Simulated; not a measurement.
A point defect in InSe

All numbers below come from DFT PBE+D3(BJ), scalar-relativistic, plane waves, PAW. (420 eV cutoff, 2×2×2 k-mesh, shifted by half a step, Gaussian smearing of 0.01 eV, no spin polarisation)

Host crystal, relaxed:

```cif
data_structure
_symmetry_space_group_name_H-M 'P 1'
_symmetry_Int_Tables_number 1
_cell_length_a 6.2964
_cell_length_b 6.2964
_cell_length_c 4.4966
_cell_angle_alpha 109.582
_cell_angle_beta 109.582
_cell_angle_gamma 38.373
_cell_volume 103.46
loop_
_atom_site_label
_atom_site_type_symbol
_atom_site_fract_x
_atom_site_fract_y
_atom_site_fract_z
_atom_site_occupancy
In1 In 0.88486 0.88486 0.01934 1
In2 In 0.11514 0.11514 0.98066 1
Se1 Se 0.65294 0.65294 0.63354 1
Se2 Se 0.34706 0.34706 0.36646 1
```

Supercell of 36 atoms, rows in host cell vectors: -2 1 1; -1 2 -1; 1 -2 -2. Atoms relax at the host's cell from a start displaced at random by 0.05 Å near the defect, so other minima may exist. The cell is small, so energies carry finite-size errors of tenths of an eV. The host's Kohn–Sham gap is 0.52 eV. Atoms are taken from and returned to the elements' standard states.

The defect is a foreign atom on a Se site at (0.653, 0.653, 0.634) of the host cell.

| charge | E_f at the valence band top (eV) | moment (μB) | largest move (Å) | atoms near the site |
| --- | --- | --- | --- | --- |
| 0 | -0.10 | 0.00 | 0.10 | 1 In at 2.59 Å, 2 In at 2.61 Å |

Task: Which element is it? Judge by the nearest distance in charge 0 and covalent radii.
A. Rh
B. Cd
C. Ta
D. Tl
E. S

Result: E. The nearest neighbour is In at 2.59 Å, and the summed covalent radii with In are 2.86 Å for Cd, 2.84 Å for Rh, 2.47 Å for S, 3.12 Å for Ta, 2.87 Å for Tl, so S fits best. Bonds can miss such sums by a tenth of an ångström or more.

This form isn't the usual stable structure of the compound.

Cost: 2 runs of about 25 core-minutes in all, on Intel Xeon Platinum 8259CL (Skylake/Cascade Lake) (shared hosts).